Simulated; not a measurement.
## What settings do to one calculation: Ti started on a Mg site in spinel MgGa2O4, 14 atoms, charge +1

unnamed code (PAW, plane waves), atoms fixed. The base input:

```yaml
crystal:
  lattice:
    - [0.000000, 4.179984, 4.179984]
    - [4.179984, 0.000000, 4.179984]
    - [4.179984, 4.179984, 0.000000]
  atoms:
    - { symbol: Ti, position: [0.125419, 0.116868, 0.114506], spin: 3 }
    - { symbol: Mg, position: [0.883471, 0.879745, 0.875754] }
    - { symbol: Ga, position: [0.516069, 0.496450, 0.495978] }
    - { symbol: Ga, position: [0.499643, 0.494360, 0.010570] }
    - { symbol: Ga, position: [0.495685, 0.006842, 0.498655] }
    - { symbol: Ga, position: [0.005044, 0.495223, 0.494322] }
    - { symbol: O, position: [0.248163, 0.277687, 0.261080] }
    - { symbol: O, position: [0.261005, 0.259996, 0.718777] }
    - { symbol: O, position: [0.249861, 0.719035, 0.271397] }
    - { symbol: O, position: [0.715601, 0.257613, 0.260972] }
    - { symbol: O, position: [0.727834, 0.725004, 0.294157] }
    - { symbol: O, position: [0.735360, 0.748657, 0.734542] }
    - { symbol: O, position: [0.739802, 0.290912, 0.735985] }
    - { symbol: O, position: [0.293919, 0.737008, 0.725720] }
kpoints:
  mp_grid: { grid: [2, 2, 2], shift: [0.5, 0.5, 0.5] }
hamiltonian:
  xc: pbesol
total_charge: 1
magnetization:
  spin_polarized: true
scf:
  occupations: { method: fermi_dirac, width: 0.01 }
output:
  forces: true
  eigenvalues: true
  populations: true
  charged_corrections: { epsilon: 9.5 }
```

Command:

```sh
dft run in.yaml --threads 8 --pin off --max-ram 13300MiB --runs-dir r --events-out ev --progress --plain
```

It converged in 12 iterations and 3.5 s of wall time on 8 threads of a Platinum 8375C processor, on a host shared with other runs; peak host memory 0.8 GiB; largest force component 2.28 eV/Å. The cutoff was the default, 420 eV. The base isn't a converged reference: it has few k points, and its atoms are unrelaxed. Each run below changes the keys shown and caps the iterations.

```
run                                                       changed     ending  iterations  free energy less the base (meV per atom)  rms change of forces (eV/Å)  change of pressure (GPa)  wall time (s, shared host)
  1                      accuracy high, width 0.2 eV, max_iter 80  converged          15                                     -12.9                        0.080                         –                     4.5 CPU
  2                               dr2_threshold 0.01, max_iter 60  converged           8                                       0.0                        0.001                         –                     3.1 CPU
  3                                    accuracy high, max_iter 70  converged          12                                       0.0                        0.000                         –                     3.2 CPU
  4                                  ecutrho_ratio 1, max_iter 90  converged          13                                    -716.9                        0.447                         –                       3 CPU
  5  width 0.5 eV, dispersion rvv10, ecutrho_ratio 8, max_iter 80    refused           –                                         –                            –                         –                           –
  6                 n_extra_bands 4, ecutrho_ratio 8, max_iter 60  converged          13                                       0.0                        0.000                         –                     3.6 CPU
```

**Question.** Which changes leave the result alone, and which of the same physical model moves the forces most?

**Answer.** The forces move by under 0.002 eV/Å in runs 2, 3, 6. Run 4 (ecutrho_ratio 1, max_iter 90) moves them most among the runs with the same functional, charge and dispersion term, by 0.447 eV/Å.

**Question.** Why did some runs give no result?

**Answer.** - run 5: inconsistent input (hamiltonian.dispersion, hamiltonian.xc): `dispersion: rvv10` has no transferable b for PBE exchange — Sabatini et al. (2013) fitted b=6.3 to rPW86, and the PBE refits of Peng & Perdew (2017) are task-dependent (b=6.6 S22 / b=10.0 layered). …

Hardware used for the timed runs behind this: 8 threads of Intel Xeon Platinum 8375C. The machines were shared with other jobs. The program was a development build.
